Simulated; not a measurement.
# ScB2: strain energy, fitted

ScB2, P6/mmm, a = 3.126 Å, c = 3.484 Å. The structure is a COD entry; whether it is the stable form wasn't checked. The program: PBEsol, PAW, 420 eV, Γ-centred 18×18×16 mesh on 3 atoms, Gaussian smearing 0.10 eV; no spin polarisation. Series: equal strain along all axes, cell held, atoms fixed by symmetry; x is the strain in per cent. y is the free energy over the unstrained cell, V0 = 9.827 Å³/atom.

| x (%) | y (meV/atom) |
| --- | --- |
| -4.5 | ? |
| -3.0 | 54.48 |
| -1.5 | 13.06 |
| 0.0 | 0.00 |
| 1.5 | 11.97 |
| 3.0 | 46.01 |
| 4.5 | 99.46 |

Q: Fit y = c2 x² + c3 x³ to the other rows, turn c2 into a modulus, and predict the missing energy.

A: Least squares on the rows shown. y = 5.5912 x² − 0.15191 x³. In eV per unit strain² c2 is 55.91; the stiffness is B for this strain (E = 9/2 B V0 ε², shape held): 2 × 55.91 × 160.2 / (9 × 9.827) = 203 GPa. At x = -4.5 the fit asked for gives 127.06 meV/atom. The run gave 127.93 meV/atom, so the fit is 0.87 meV/atom too low, 0.68 % of the span of the series, against an rms of 0.11 meV/atom on the fitted rows. The row lies outside the fitted range. With a term in x⁴ added, a fit to the same known rows predicts 128.06 meV/atom, so most of the miss is curvature that the known rows already hold.

Cost: 7 runs of about 0.75 core-minutes in all, on Arm Neoverse V1 (shared hosts).